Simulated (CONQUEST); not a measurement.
The system is SiC (Moissanite 3C).

```
CELL_PARAMETERS angstrom
3.08157 0.00000 0.00000
0.00000 3.08157 0.00000
0.00000 0.00000 4.35800
ATOMIC_POSITIONS crystal
Si 0.49646 0.52373 0.49926
Si 0.99646 0.02373 0.99926
C 0.00593 0.51903 0.26403
C 0.50593 0.01903 0.76403
```

The cell isn't the ideal one: atoms moved at random, drawn with an rms of 0.05 Å.

Base run:

- Program: CONQUEST 1.3
- Functional: PBE
- Potentials or basis: PseudoDojo NC PBE, DZP, grid cutoff 120 Ha
- k mesh: 9 × 9 × 6
- Occupations: fermi-dirac, width 0.05 eV
- Spin: no spin polarisation

Its results: band gap on the k mesh 0.99 eV; pressure 6.6 GPa; largest force 1.520 eV/Å.

The run is repeated on the same cell with these changes: potentials or basis from PseudoDojo NC PBE, DZP, grid cutoff 120 Ha to PseudoDojo NC PBE, SZP, grid cutoff 120 Ha. What comes out?

Band gap on the k mesh 1.13 eV; pressure 13.2 GPa; largest force 1.661 eV/Å.

Caveats: an odd mesh through Γ misses points on the zone boundary, where band edges often lie; the basis of atomic orbitals isn't converged, which shifts pressures, moduli and gaps; the atomic basis is small (some runs); the box holds several primitive cells, so bands are folded and the points are those of the box's own zone (some runs).

Time and hardware: of two timed runs behind this (PBE single point), the shorter needed 25 s of wall time and the longer 49 s, on one thread of AMD EPYC 9R45 (Zen 5). Launch command: `Conquest`. The hosts were shared, so the times are rough.
